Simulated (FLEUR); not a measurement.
# ZrS (Fm-3m) in FLEUR: notebook

The runs below take ZrS through equation of state, with PBE.

Everything below comes from runs of FLEUR MaX-R8.1 (later development tree). Logs are shortened: lines on timing, memory, paths and dates and some standing lists are left out, and cuts for length are marked.

## 1. The crystal as given

Symmetry: Fm-3m, No. 225, cubic system. The conventional cell has a = 5.250 Å, b = 5.250 Å, c = 5.250 Å, α = 90.00°, β = 90.00°, γ = 90.00°. Zr (site symmetry m-3m) has 6 S at 2.62 Å as nearest neighbours. Around S (site symmetry m-3m) lie 6 Zr at 2.62 Å.

## 2. Equation of state, PBE, 17.00 Å³/atom (volume scaled by 0.94)

File inp.xml:

```xml
<?xml version="1.0" encoding="UTF-8" standalone="no"?>
<fleurInput fleurInputVersion="0.39">
   <comment>
      ZrS                                                                                                 
   </comment>
   <calculationSetup>
      <cutoffs Kmax="4.35" Gmax="13.5" GmaxXC="13.5" numbands="0"/>
      <scfLoop itmax="60" minDistance="0.00001" maxIterBroyd="15" imix="Anderson" alpha="0.05" precondParam="0.0" spinf="2.0" sdNocoIR="T"/>
      <coreElectrons ctail="T" frcor="F" kcrel="0" coretail_lmax="0"/>
      <xcFunctional name="pbe" relativisticCorrections="F"/>
      <magnetism jspins="1"/>
      <soc l_soc="F" theta="0.0" phi="0.0" spav="F"/>
      <expertModes spex="0" secvar="F"/>
      <geometryOptimization l_f="F" forcealpha="1.0" forcemix="BFGS" epsdisp="0.0005" epsforce="0.0002"/>
      <ldaU l_linMix="F" mixParam="0.05" spinf="1.0"/>
   </calculationSetup>
   <cell>
      <bzIntegration valenceElectrons="18.0" mode="hist" fermiSmearingEnergy="0.00183747">
         <kPointListSelection listName="default-1"/>
         <!-- k-points included here -->
         <xi:include xmlns:xi="http://www.w3.org/2001/XInclude" href="kpts.xml"> </xi:include>
      </bzIntegration>
      <!-- symmetry operations included here -->
      <xi:include xmlns:xi="http://www.w3.org/2001/XInclude" href="sym.xml"> </xi:include>
      <bulkLattice scale="0.9795861087">
         <bravaisMatrix>
            <row-1>    0.0000000000000000     4.9605310770749993     4.9605310770749993</row-1>
            <row-2>    4.9605310770749993     0.0000000000000000     4.9605310770749993</row-2>
            <row-3>    4.9605310770749993     4.9605310770749993     0.0000000000000000</row-3>
         </bravaisMatrix>
      </bulkLattice>
   </cell>
   <atomSpecies>
      <species name="Zirconium (Zr)" element="Zr" atomicNumber="40">
         <mtSphere radius="2.55" gridPoints="869" logIncrement="0.015"/>
         <atomicCutoffs lmax="11" lnonsphr="8"/>
         <electronConfig flipSpins="F">
            <coreConfig>(1s1/2) (2s1/2) (2p1/2) (2p3/2) (3s1/2) (3p1/2) (3p3/2) (3d3/2) (3d5/2)</coreConfig>
            <valenceConfig>(4s1/2) (4p1/2) (4p3/2) (5s1/2) (4d3/2) (4d5/2)</valenceConfig>
            <stateOccupation state="(4d3/2)" spinUp="0.400000" spinDown="0.400000"/>
            <stateOccupation state="(4d5/2)" spinUp="0.600000" spinDown="0.600000"/>
         </electronConfig>
         <energyParameters s="5" p="5" d="4" f="4"/>
         <lo type="SCLO" l="0" n="4" eDeriv="0"/>
         <lo type="SCLO" l="1" n="4" eDeriv="0"/>
         <lo type="SCLO" l="1" n="4" eDeriv="1"/>
         <lo type="SCLO" l="2" n="4" eDeriv="2"/>
         <lo type="SCLO" l="3" n="4" eDeriv="2"/>
      </species>
      <species name="Sulfur (S)" element="S" atomicNumber="16">
         <mtSphere radius="1.91" gridPoints="651" logIncrement="0.018"/>
         <atomicCutoffs lmax="8" lnonsphr="6"/>
         <electronConfig flipSpins="F">
            <coreConfig>(1s1/2) (2s1/2) (2p1/2) (2p3/2)</coreConfig>
            <valenceConfig>(3s1/2) (3p1/2) (3p3/2)</valenceConfig>
            <stateOccupation state="(3p1/2)" spinUp="0.666667" spinDown="0.666667"/>
            <stateOccupation state="(3p3/2)" spinUp="1.333333" spinDown="1.333333"/>
         </electronConfig>
         <energyParameters s="3" p="3" d="3" f="4"/>
         <lo type="SCLO" l="0" n="3" eDeriv="2"/>
         <lo type="SCLO" l="1" n="3" eDeriv="2"/>
         <lo type="SCLO" l="2" n="3" eDeriv="2"/>
         <lo type="SCLO" l="3" n="4" eDeriv="2"/>
      </species>
   </atomSpecies>
   <atomGroups>
      <atomGroup species="Zirconium (Zr)">
         <relPos label="                   1">.0000000000 .0000000000 .0000000000</relPos>
         <force calculate="T" relaxXYZ="TTT"/>
      </atomGroup>
      <atomGroup species="Sulfur (S)">
         <relPos label="                   2">1.000/2.000 1.000/2.000 1.000/2.000</relPos>
         <force calculate="T" relaxXYZ="TTT"/>
      </atomGroup>
   </atomGroups>
   <output dos="F" band="F" slice="F">
      <checks vchk="F" cdinf="F"/>
      <bandDOS minEnergy="-.5*Htr" maxEnergy="0.5*Htr" sigma="0.015" storeEVData="T"/>
      <vacuumDOS vacdos="F" integ="F" star="F" nstars="0" locx1="0.0" locy1="0.0" locx2="0.0" locy2="0.0" nstm="0" tworkf="0.0"/>
      <unfoldingBand unfoldBand="F" supercellX="1" supercellY="1" supercellZ="1"/>
      <plotting iplot="0" polar="F">
         <plot TwoD="T" vec1="  1.0  0.0  0.0" vec2="  0.0  1.0  0.0" vec3="  0.0  0.0  1.0" zero="  0.0  0.0  0.0" file="plot"/>
      </plotting>
      <chargeDensitySlicing numkpt="0" minEigenval="0.0" maxEigenval="0.0" nnne="0" pallst="F"/>
      <specialOutput eonly="F"/>
      <moessbauerParams electricFieldGradient="T" isomerShift="T" coreHyperfine="T" valenceHyperfine="T"/>
      <magneticCircularDichroism mcd="F" energyLo="-10.0" energyUp="0.0"/>
   </output>
  <!-- We include the file relax.xml here to enable relaxations (see documentation) -->
  <xi:include xmlns:xi="http://www.w3.org/2001/XInclude" href="relax.xml"> <xi:fallback/> </xi:include>
</fleurInput>
```

Potentials or basis: all-electron, FLAPW.

On the command line:

```bash
inpgen -f crystal.txt -profile fastHighL
# inp.xml edited to the form shown
fleur_MPI
```

What it wrote:

```text
Welcome to FLEUR        (www.flapw.de)
      MaX-Release 8.1          (www.max-centre.eu)

 ========== k-point set info ==========
 Selected k-point list: default-1
 k-point list type: mesh
 9 x 9 x 9
 Number of k points: 35

 ------------Calculation Setup---------------------------
 Number of MPI-tasks      :            1
 Number of PE/node        :            1
 Number of OMP-threads    :            1
 Most efficient MPI parallelization for:
           1           5           7          35
 Additional eigenvalue parallelization possible
 Number of basis functions:          401
 Approximate size of matrices (H+S) per k-point:         0.002 GB
 --------------------------------------------------------
 Iteration:     1   Distance:       5.76548717 me/bohr^3
 Iteration:     2   Distance:       5.19088324 me/bohr^3
 Iteration:     3   Distance:       2.51725310 me/bohr^3
 Iteration:     4   Distance:       1.25033132 me/bohr^3
 Iteration:     5   Distance:       0.49888480 me/bohr^3
 Iteration:     6   Distance:       0.12377221 me/bohr^3
 Iteration:     7   Distance:       0.08573110 me/bohr^3
 Iteration:     8   Distance:       0.01256690 me/bohr^3
 Iteration:     9   Distance:       0.01168909 me/bohr^3
 Iteration:    10   Distance:       0.00094216 me/bohr^3
 Iteration:    11   Distance:       0.00022642 me/bohr^3
 Iteration:    12   Distance:       0.00018108 me/bohr^3
 Iteration:    13   Distance:       0.00001530 me/bohr^3
 Iteration:    14   Distance:       0.00002540 me/bohr^3
 Iteration:    15   Distance:       0.00000113 me/bohr^3

 ********************************************************************
 Run finished successfully
 Stop message:
   all done
 ********************************************************************
```

out.xml (last iteration):

```text
<iteration numberForCurrentRun="   15" overallNumber="   15">
         <energyParameters units="Htr">
            <atomicEP atomType="1" spin="1" branch="5s" branchLowest="-1.29" branchHighest="2.41" value="0.3115342347"/>
            <atomicEP atomType="1" spin="1" branch="5p" branchLowest="-0.43" branchHighest="3.06" value="0.4216499940"/>
            <atomicEP atomType="1" spin="1" branch="4d" branchLowest="-5.75" branchHighest="0.93" value="0.4303817434"/>
            <atomicEP atomType="1" spin="1" branch="4f" branchLowest="-9.99" branchHighest="2.30" value="0.6716908105"/>
            <loAtomicEP atomType="1" spin="1" branch="4s" branchLowest="-14.20" branchHighest="-1.29" value="-1.3392986071"/>
            <loAtomicEP atomType="1" spin="1" branch="4p" branchLowest="-11.00" branchHighest="-0.43" value="-0.5369325917"/>
            <loAtomicEP atomType="1" spin="1" branch="4p" branchLowest="-11.00" branchHighest="-0.43" value="-0.5369325917"/>
            <loAtomicEP atomType="1" spin="1" branch="4d" branchLowest="-5.75" branchHighest="0.93" value="0.4295695424"/>
            <loAtomicEP atomType="1" spin="1" branch="4f" branchLowest="-9.99" branchHighest="2.30" value="0.6716929551"/>
            <atomicEP atomType="2" spin="1" branch="3s" branchLowest="-7.13" branchHighest="1.04" value="-0.1462048054"/>
            <atomicEP atomType="2" spin="1" branch="3p" branchLowest="-5.10" branchHighest="1.63" value="0.1216120388"/>
            <atomicEP atomType="2" spin="1" branch="3d" branchLowest="-9.99" branchHighest="2.25" value="0.3507239416"/>
            <atomicEP atomType="2" spin="1" branch="4f" branchLowest="-9.99" branchHighest="5.10" value="0.5181089438"/>
            <loAtomicEP atomType="2" spin="1" branch="3s" branchLowest="-7.13" branchHighest="1.04" value="-0.1462048054"/>
            <loAtomicEP atomType="2" spin="1" branch="3p" branchLowest="-5.10" branchHighest="1.63" value="0.1212213184"/>
            <loAtomicEP atomType="2" spin="1" branch="3d" branchLowest="-9.99" branchHighest="2.25" value="0.3507231380"/>
            <loAtomicEP atomType="2" spin="1" branch="4f" branchLowest="-9.99" branchHighest="5.10" value="0.5181118095"/>
         </energyParameters>
         <eigenvalues>
            <eigenvaluesAt spin="1" ikpt="1" k_x="0.00000000" k_y="0.00000000" k_z="0.00000000">
                      -1.3406413175       -0.5310203794       -0.5310203794       -0.5310203794       -0.1013857379
                       0.3611761766        0.3611761766        0.3611761766        0.4375764585        0.4375764585
                       0.4375764585        0.4644761729        0.4644761729        0.5800106637        0.7573492579
            </eigenvaluesAt>
            <eigenvaluesAt spin="1" ikpt="2" k_x="0.00000000" k_y="0.00000000" k_z="0.11111111">
                      -1.3404894441       -0.5330355538       -0.5311835430       -0.5311835430       -0.0949115563
                       0.3280400995        0.3385301516        0.3385301516        0.4479273481        0.4479273481
                       0.4502789456        0.4958343118        0.4958343118        0.6054673465        0.7774242226
            </eigenvaluesAt>
            <eigenvaluesAt spin="1" ikpt="3" k_x="0.00000000" k_y="0.00000000" k_z="0.22222222">
                      -1.3401042017       -0.5380048111       -0.5315953670       -0.5315953670       -0.0775692403
                       0.2714791828        0.3043570321        0.3043570321        0.4682639868        0.4730840865
                       0.4730840865        0.5600189332        0.5600189332        0.6548575736        0.8014189191
            </eigenvaluesAt>
            <eigenvaluesAt spin="1" ikpt="4" k_x="0.00000000" k_y="0.00000000" k_z="0.33333333">
                      -1.3396648429       -0.5434414742       -0.5320611719       -0.5320611719       -0.0554173595
                       0.2211108978        0.2785725527        0.2785725527        0.4950969876        0.5097476654
[... 9 lines left out ...]
               <mtCharge atomType="2" total="3.7312789" s="1.2618176" p="2.3685677" d="0.0966681" f="0.0036674"/>
            </mtCharges>
            <spinDependentCharge spin="1" total="18.0000000" interstitial="4.2825210" mtSpheres="13.7174790"/>
            <totalCharge value="18.0000000000"/>
         </valenceDensity>
         <coreStates atomType="     1" atomicNumber=" 40" spin="1" kinEnergy="   3650.3675971303" eigValSum="  -2121.8236815492" lostElectrons=" 0.000004">
            <state n="1" l="0" j="0.5" energy="-654.1084355644" weight="1.0000000000"/>
            <state n="2" l="0" j="0.5" energy="-90.0426273197" weight="1.0000000000"/>
            <state n="2" l="1" j="0.5" energy="-82.3664177841" weight="1.0000000000"/>
            <state n="2" l="1" j="1.5" energy="-79.2111618990" weight="2.0000000000"/>
            <state n="3" l="0" j="0.5" energy="-14.2002239365" weight="1.0000000000"/>
            <state n="3" l="1" j="0.5" energy="-11.3428948802" weight="1.0000000000"/>
            <state n="3" l="1" j="1.5" energy="-10.8405815923" weight="2.0000000000"/>
            <state n="3" l="2" j="1.5" energy="-5.8046064304" weight="2.0000000000"/>
            <state n="3" l="2" j="2.5" energy="-5.7128471488" weight="3.0000000000"/>
         </coreStates>
         <coreStates atomType="     2" atomicNumber=" 16" spin="1" kinEnergy="    387.5571550920" eigValSum="   -220.3725695220" lostElectrons=" 0.000487">
            <state n="1" l="0" j="0.5" energy="-87.7523701007" weight="1.0000000000"/>
            <state n="2" l="0" j="0.5" energy="-7.1306286395" weight="1.0000000000"/>
            <state n="2" l="1" j="0.5" energy="-5.1319950796" weight="1.0000000000"/>
            <state n="2" l="1" j="1.5" energy="-5.0856454706" weight="2.0000000000"/>
         </coreStates>
         <allElectronCharges>
            <spinDependentCharge spin="1" total="56.0000000" interstitial="4.2830097" mtSpheres="51.7169903"/>
            <totalCharge value="55.9999999927"/>
         </allElectronCharges>
         <moessbauerParams unitsHFF="kG" unitsIS="e/bohr^3" unitsEFG="Htr/bohr^2">
            <coreIsomerShift atomType="1" isTotal="75217.16491">
               <shell n="1" l="0" isomerShift="66636.99158"/>
               <shell n="2" l="0" isomerShift="7205.23534"/>
               <shell n="2" l="1" isomerShift="104.60549"/>
               <shell n="3" l="0" isomerShift="1251.33373"/>
               <shell n="3" l="1" isomerShift="18.99878"/>
               <shell n="3" l="2" isomerShift="0.00000"/>
            </coreIsomerShift>
            <coreIsomerShift atomType="2" isTotal="2932.41785">
               <shell n="1" l="0" isomerShift="2724.47411"/>
               <shell n="2" l="0" isomerShift="207.58327"/>
               <shell n="2" l="1" isomerShift="0.36048"/>
            </coreIsomerShift>
            <isomerShift atomType="1" nucleusRadius="0.0001063" averageDensity="75420.03577"/>
            <isomerShift atomType="2" nucleusRadius="0.0000750" averageDensity="2950.51425"/>
            <electricFieldGradient atomType="1" VXX="0.00000" VYY="0.00000" VZZ="0.00000" asymParam="0.00000">
            </electricFieldGradient>
            <electricFieldGradient atomType="2" VXX="0.00000" VYY="0.00000" VZZ="0.00000" asymParam="0.00000">
            </electricFieldGradient>
         </moessbauerParams>
         <totalEnergy                                    value="    -3998.5141153169" units="Htr">
            <sumOfEigenvalues                            value="    -2345.6966611873">
               <coreElectrons value="-2342.1962510712"/>
               <valenceElectrons value="-3.5004101160"/>
            </sumOfEigenvalues>
            <densityCoulombPotentialIntegral value="-6283.7819219300"/>
            <densityEffectivePotentialIntegral value="-6466.1288397199"/>
            <chargeDenXCDenIntegral value="-140.1411271071"/>
            <FockExchangeEnergyValence value="0.0000000000"/>
            <FockExchangeEnergyCore value="0.0000000000"/>
            <atomTypeDependentContributions atomType="1">
               <electronNucleiInteractionDifferentMTs value="4333.2430542548"/>
               <MadelungTerm value="-22.6336929564"/>
            </atomTypeDependentContributions>
            <atomTypeDependentContributions atomType="2">
               <electronNucleiInteractionDifferentMTs value="469.5525246051"/>
               <MadelungTerm value="-11.4849339610"/>
            </atomTypeDependentContributions>
            <tkbTimesEntropy value="0.0003923257"/>
            <freeEnergy value="-3998.5145076426"/>
            <extrapolationTo0K value="-3998.5143114797"/>
         </totalEnergy>
         <densityConvergence units="me/bohr^3">
            <chargeDensity spin="1" distance="0.0000011304"/>
         </densityConvergence>
      </iteration>
```

Wall time 30 s (1 thread of Arm Neoverse V1, shared host); peak memory 0.07 GiB.

Results:

```
Free energy                                           : -108805.1227 eV
Band gap on the k mesh                                : none (metal or under the smearing width)
Valence electrons inside the program's atomic spheres : Zr 9.99; S 3.73 (radii Zr 2.55, S 1.91 bohr)
```

## 3. Equation of state, PBE, 17.36 Å³/atom (volume scaled by 0.96)

inp.xml: that of step 2 with these lines changed.

```diff
@@ -24,3 +24,3 @@
       <xi:include xmlns:xi="http://www.w3.org/2001/XInclude" href="sym.xml"> </xi:include>
-      <bulkLattice scale="0.9795861087">
+      <bulkLattice scale="0.9864848297">
          <bravaisMatrix>
```

Potentials or basis: all-electron, FLAPW.

On the command line:

```bash
inpgen -f crystal.txt -profile fastHighL
# inp.xml edited to the form shown
fleur_MPI
```

Wall time 31 s (1 thread of Arm Neoverse V1, shared host); peak memory 0.07 GiB.

It converged, with:

```
Free energy                                           : -108805.1484 eV
Band gap on the k mesh                                : none (metal or under the smearing width)
Valence electrons inside the program's atomic spheres : Zr 9.95; S 3.72 (radii Zr 2.55, S 1.91 bohr)
```

(Continued in part 2 of 2.)
